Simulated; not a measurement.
# LuAl2Si2 (P-3m1): the equilibrium volume

Aim: the volume at which the pressure of LuAl2Si2 (P-3m1) vanishes.

Program: an electronic-structure code. Level of theory: DFT PBEsol, scalar-relativistic, plane waves, PAW. These are calculated values, not measurements.

1 further run of the same task is left out (set aside as unsound or not needed).

### Step 1. Starting point

Symmetry: P-3m1, No. 164, trigonal system. Conventional cell: a = 4.125 Å, b = 4.125 Å, c = 6.786 Å, α = 90.00°, β = 90.00°, γ = 120.00°. Around Al (site symmetry 3m) lie 4 Si at 2.46 to 2.49 Å. Around Lu (site symmetry -3m) lie 6 Si at 3.01 Å and 6 Al at 3.43 Å. Si (site symmetry 3m) is surrounded by 4 Al at 2.46 to 2.49 Å and 3 Lu at 3.01 Å.

Coordinates:

```cif
data_structure
_symmetry_space_group_name_H-M 'P-3m1'
_symmetry_Int_Tables_number 164
_cell_length_a 4.1254
_cell_length_b 4.1254
_cell_length_c 6.7864
_cell_angle_alpha 90.000
_cell_angle_beta 90.000
_cell_angle_gamma 120.000
_cell_volume 100.02
loop_
_atom_site_label
_atom_site_type_symbol
_atom_site_symmetry_multiplicity
_atom_site_Wyckoff_symbol
_atom_site_fract_x
_atom_site_fract_y
_atom_site_fract_z
_atom_site_occupancy
Al1 Al 2 d 0.33333 0.66667 0.63705 1
Lu1 Lu 1 a 0.00000 0.00000 0.00000 1
Si1 Si 2 d 0.33333 0.66667 0.27071 1
```

### Step 2. At the starting volume (PBEsol, 6×6×4 mesh)

input.yaml reads:

```yaml
crystal:
  lattice:
    - [4.125367833, -2.8e-09, 0.0]
    - [-2.0626839141, 3.5726733447, 0.0]
    - [0.0, 0.0, 6.7863655661]
  atoms:
    - { symbol: Al, position: [0.3333333333, 0.6666666667, 0.637053817] }
    - { symbol: Al, position: [0.6666666667, 0.3333333333, 0.362946183] }
    - { symbol: Lu, position: [0.0, 0.0, 0.0] }
    - { symbol: Si, position: [0.3333333333, 0.6666666667, 0.2707120454] }
    - { symbol: Si, position: [0.6666666667, 0.3333333333, 0.7292879546] }
basis:
  ecutwfc: 420
kpoints:
  mp_grid: { grid: [6, 6, 4] }
hamiltonian:
  xc: pbesol
scf:
  occupations: { method: gaussian, width: 0.1 }
output:
  forces: true
  stress: true
  eigenvalues: true
```

On the command line:

```bash
$ dft run input.yaml --threads 8 --pin off --max-ram 14336MiB --backend cpu --events-out ev --progress --plain --runs-dir out
```

Further steps of the session: Relaxing cell and atoms (PBEsol, 6×6×4 mesh); Relaxing cell and atoms.

Q: Predict the outcome of this session. Wanted: volume; pressure; conventional cell; gap on the mesh.

The runs gave:

| quantity | value |
| --- | --- |
| volume | 18.882 Å³/atom |
| pressure | 0.03 GPa |
| conventional cell | a = 4.161 Å, b = 4.161 Å, c = 6.297 Å, α = 90.00°, β = 90.00°, γ = 120.00° |
| gap on the mesh | none (metal) |

**Reading.** From the first run shown, the volume went from 20.00 to 18.88 Å³/atom (-5.6 %) in 3 runs, where the pressure is zero within 0.03 GPa. Spin–orbit coupling is left out, though the cell holds Lu; it splits the 4f levels.

Wall time of the runs with 5 atoms in the input: PBEsol single point, 2.7 s; PBEsol cell relaxation (2 runs), 10 to 11 s each. They ran on 8 threads of Intel Xeon. The times give a sense of scale, and aren't a controlled comparison. The hosts were shared with other jobs. The program was a development build.
